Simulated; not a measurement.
The cell is COD entry 9008711, as deposited and not checked against the literature; nothing was relaxed. It differs from other determinations.

A run of the program printed the following.

```
Sc: projections on atomic orbitals take those of the free atom 1s2 2s2 2p6 3s2 3p6 3d1 4s2, of charge +0.00 (hamiltonian.pseudopotentials.projection_atoms)
As: projections on atomic orbitals take those of the free atom 1s2 2s2 2p6 3s2 3p6 3d10 4s2 4p3, of charge +0.00 (hamiltonian.pseudopotentials.projection_atoms)
LAPW: plane waves up to 8.115 Å⁻¹, error target 5.0e-4 eV per atom; small_component_spin mean_spin; Sc in spheres of 1.378 Å, 11 of its electrons in bands, Dirac shells []; As in spheres of 1.365 Å, 23 of its electrons in bands, Dirac shells []
Engine: dft
Pseudopotentials: kind: all_electron
Pseudopotential: Sc, LAPW, valence charge 11, Koelling and Harmon's equation, gaussian nucleus
Pseudopotential: As, LAPW, valence charge 23, Koelling and Harmon's equation, gaussian nucleus
Functional definition: PBE
  parameter kappa = 0.804
  parameter beta = 0.06672455060314922
  exchange = pbe_x(kappa = kappa, mu = beta*pi^2/3)
  correlation = pbe_c(beta = beta)
Crystal: 2 atoms, lattice volume = 41.300 Å³
Basis set: ecut = 250.9126158042484 eV, 339 PW (Γ), exchange–correlation at level 2
Bands: 21, of which v1, the nominal top of the filled ones, is band 17 counted from 1 (16 counted from 0)
Symmetry: 48 space group operations
Space group: Fm-3m (ITA 225), of the structure as read, at distance tolerance 3.5e-5 Å
k-points: 47 of 1000
Non-local potential: Sc, projectors of the file, none
Non-local potential: As, projectors of the file, none
Initial density: superposition of atomic densities (chi_scale 0.1, normalization cell, long waves kept (reshape's long-wave potential 0.00 eV rms))
Initial wavefunctions: plane waves of lowest kinetic energy (no species holds an atomic orbital)
Functional: x = pbe(κ = 0.804, μ = 0.2195149727645171), c = pbe(β = 0.06672455060314922)
iter 1 solved again at ethr=2.46e-3 eV; its pass at ethr=1.00e-1 eV (dr2=8.36e-1 eV) is discarded
SCF iter   1: F=—  HF=-82322.495877 eV  |F-HF|=—  |Δ(HF+E_count)|=         —  Δρ=3.31e-2  dr2=8.37e-1  ethr=2.46e-3  ⟨swp⟩=2.0  Hψ=6496  notcnv=0
preconditioner: auto → none  [insulator: Δε(μ)=0.252 eV  Ē_g=7.482 eV  σ=0.080 eV  W_gap=0.62  n_scr=14 (ndim 8)  ℏωp=16.3 eV  f_vac=0.000  D(μ)=0.19/eV (n_scr^D=0)  ε∞_Penn≈5.8]
SCF iter   2: F=—  HF=-82322.358776 eV  |F-HF|=—  |Δ(HF+E_count)|=   1.37e-1  Δρ=1.51e-2  dr2=1.54e-1  ethr=2.46e-3  ⟨swp⟩=3.0  Hψ=3275  notcnv=0
SCF iter   3: F=—  HF=-82322.243512 eV  |F-HF|=—  |Δ(HF+E_count)|=   1.15e-1  Δρ=7.54e-3  dr2=3.29e-2  ethr=4.54e-4  ⟨swp⟩=2.4  Hψ=3179  notcnv=0
iter 4 solved again at ethr=1.83e-6 eV; its pass at ethr=9.69e-5 eV (dr2=6.21e-4 eV) is discarded
SCF iter   4: F=—  HF=-82322.245360 eV  |F-HF|=—  |Δ(HF+E_count)|=         —  Δρ=1.46e-3  dr2=6.26e-4  ethr=1.83e-6  ⟨swp⟩=2.0  Hψ=5007  notcnv=0
the basis was enlarged: its passes take 182.1 KiB over the memory plan, 1 of 1 planned eigensolver slots
SCF iter   5: F=—  HF=-82322.245606 eV  |F-HF|=—  |Δ(HF+E_count)|=   2.46e-4  Δρ=3.73e-4  dr2=7.23e-5  ethr=1.83e-6  ⟨swp⟩=2.6  Hψ=3003  notcnv=0
SCF iter   6: F=—  HF=-82322.245576 eV  |F-HF|=—  |Δ(HF+E_count)|=   3.03e-5  Δρ=6.55e-5  dr2=2.07e-6  ethr=2.13e-7  ⟨swp⟩=2.4  Hψ=2997  notcnv=0
SCF iter   7: F=—  HF=-82322.245576 eV  |F-HF|=—  |Δ(HF+E_count)|=   2.41e-8  Δρ=1.65e-5  dr2=2.05e-7  ethr=6.08e-9  ⟨swp⟩=3.0  Hψ=3088  notcnv=0
SCF iter   8: F=-82322.245575 eV  HF=-82322.245576 eV  |F-HF|=2.11e-8  |Δ(HF+E_count)|=   1.29e-7  Δρ=3.46e-6  dr2=9.00e-9  ethr=6.02e-10  ⟨swp⟩=2.1  Hψ=2972  notcnv=0
SCF 1 converged in 8 iterations: F = -82322.245575 eV  dr2 = 9.00e-9
NSCF: frozen V_eff on 57 k-points
SCF converged after 8 iterations
Free energy (F): -82322.245575 eV
Harris-Foulkes:  -82322.245576 eV  (|F-HF|=2.11e-8)
Internal energy: -82322.238905 eV  (E = F + TS)
E sigma→0 (E₀):  -82322.242240 eV
Entropy (-TS):   -0.006671 eV (-3.335 meV/atom)
Fermi energy:    11.467448 eV
--- Per-component energies (eV) ---
  E_band       = -1394.655960
  E_kinetic    = 83875.483489
  E_xc         = -3347.366270
  E_electrostatic = -162850.356123  (all electrons and nuclei)
  E_smearing   = -0.006671  (= −TS)
  E_closure    = 0.000000  (closes the sum)
  E_atoms      = -82310.252707  (free atoms, spherical and without spin; not in F)
  Σ components = -82322.245575   (vs F -82322.245575, Δ=0.00e0)
  Basis errors (estimates in eV, not in F): energy 1.4e-4 per atom: plane waves 1.2e-4 (6.2e-5 summed), levels above the bands 2.8e-12, relativity 6.2e-9, radial functions 2.2e-5, core shells 5.9e-7; eigenvalues (radial functions only) 8.4e-7; not estimated: angular momenta, meshes, grids; target (lapw.basis_error) 5.0e-4; muffin-tin radii Sc 1.378 Å, As 1.365 Å
--- Forces (eV/Å), atoms counted from 1 ---
  atom   1  Sc     0.00000000    -0.00000000     0.00000000
  atom   2  As    -0.00000000     0.00000000     0.00000000
  max |Σ_I F_I| component: 1.51e-30 eV/Å
--- Stress (GPa, compression-positive) ---
       -0.169581       0.000000       0.000000
        0.000000      -0.169581      -0.000000
        0.000000      -0.000000      -0.169581
  P = ⅓ Tr σ = -0.1696 GPa (-1.696 kbar)
--- Band table (eV; the first three rows and the last of 47) ---
  k-point 0: bands = ["-172.7718", "-116.1437", "-116.1437", "-116.1437", "-38.1811", "-23.2031", "-23.2031", "-23.1872", "-23.1872", "-23.1872", "-16.7755", "-16.7755", "-16.7755", "-0.1559", "12.3307", "12.3307", "12.3307", "12.4324", "12.4324", "12.4324", "12.8414"]
  k-point 1: bands = ["-172.7718", "-116.1437", "-116.1437", "-116.1437", "-38.1804", "-23.2033", "-23.2033", "-23.1872", "-23.1871", "-23.1871", "-16.7841", "-16.7758", "-16.7758", "-0.0391", "11.1182", "11.4875", "11.4875", "12.5998", "12.5998", "12.9529", "13.7490"]
  k-point 2: bands = ["-172.7718", "-116.1437", "-116.1437", "-116.1437", "-38.1787", "-23.2039", "-23.2039", "-23.1871", "-23.1867", "-23.1867", "-16.8066", "-16.7764", "-16.7764", "0.2924", "9.5658", "10.6519", "10.6519", "12.8942", "12.8942", "13.1919", "14.9390"]
  k-point 46: bands = ["-172.7718", "-116.1437", "-116.1437", "-116.1437", "-38.1722", "-23.2039", "-23.2020", "-23.1869", "-23.1858", "-23.1844", "-16.8346", "-16.8208", "-16.8041", "1.5300", "8.1922", "8.7630", "9.1233", "13.1617", "13.9515", "14.1506", "14.3146"]
--- Löwdin populations: 2 sites ---
  site symbol       q [e]
     0     Sc     20.2734
     1     As     33.6694
  spilling = 0.001060 (of n_electrons = 54.000000)
```

The cell and starting positions:

```
CELL_PARAMETERS angstrom
0.00000 2.74350 2.74350
2.74350 0.00000 2.74350
2.74350 2.74350 0.00000
ATOMIC_POSITIONS crystal
Sc 0.00000 0.00000 0.00000
As 0.50000 0.50000 0.50000
```

Parts of the input that the log doesn't repeat:

```yaml
  band_path:
    path:
      - [0.0, 0.0, 0.0]
      - [0.5, 0.0, 0.5]
      - [0.625, 0.25, 0.625]
      - [0.375, 0.375, 0.75]
      - [0.0, 0.0, 0.0]
      - [0.5, 0.5, 0.5]
      - [0.5, 0.25, 0.75]
      - [0.5, 0.0, 0.5]
    npoints: 8
output:
  forces: true
  stress: true
  eigenvalues: true
  populations: true
  dos: { projected: true, de: 0.2, e_range: [-14, 8] }
```

Task: Write the input that produced this log.

Result: 
```yaml
crystal:
  lattice:
    - [0.0, 2.7435, 2.7435]
    - [2.7435, 0.0, 2.7435]
    - [2.7435, 2.7435, 0.0]
  atoms:
    - { symbol: Sc, position: [0.0, 0.0, 0.0] }
    - { symbol: As, position: [0.5, 0.5, 0.5] }
kpoints:
  mp_grid: { grid: [10, 10, 10] }
  band_path:
    path:
      - [0.0, 0.0, 0.0]
      - [0.5, 0.0, 0.5]
      - [0.625, 0.25, 0.625]
      - [0.375, 0.375, 0.75]
      - [0.0, 0.0, 0.0]
      - [0.5, 0.5, 0.5]
      - [0.5, 0.25, 0.75]
      - [0.5, 0.0, 0.5]
    npoints: 8
scf:
  occupations: { method: fermi_dirac, width: 0.08 }
hamiltonian:
  xc: pbe
  pseudopotentials: { kind: all_electron, lapw: { basis_error: 0.0005 } }
output:
  forces: true
  stress: true
  eigenvalues: true
  populations: true
  dos: { projected: true, de: 0.2, e_range: [-14, 8] }
```
This is the input that was run; digits and keys that the log doesn't show could differ in an equivalent one.

Run time: the run behind this (2 atoms in its input) took 12 s of wall time on one thread (processor not recorded). The program was a development build.
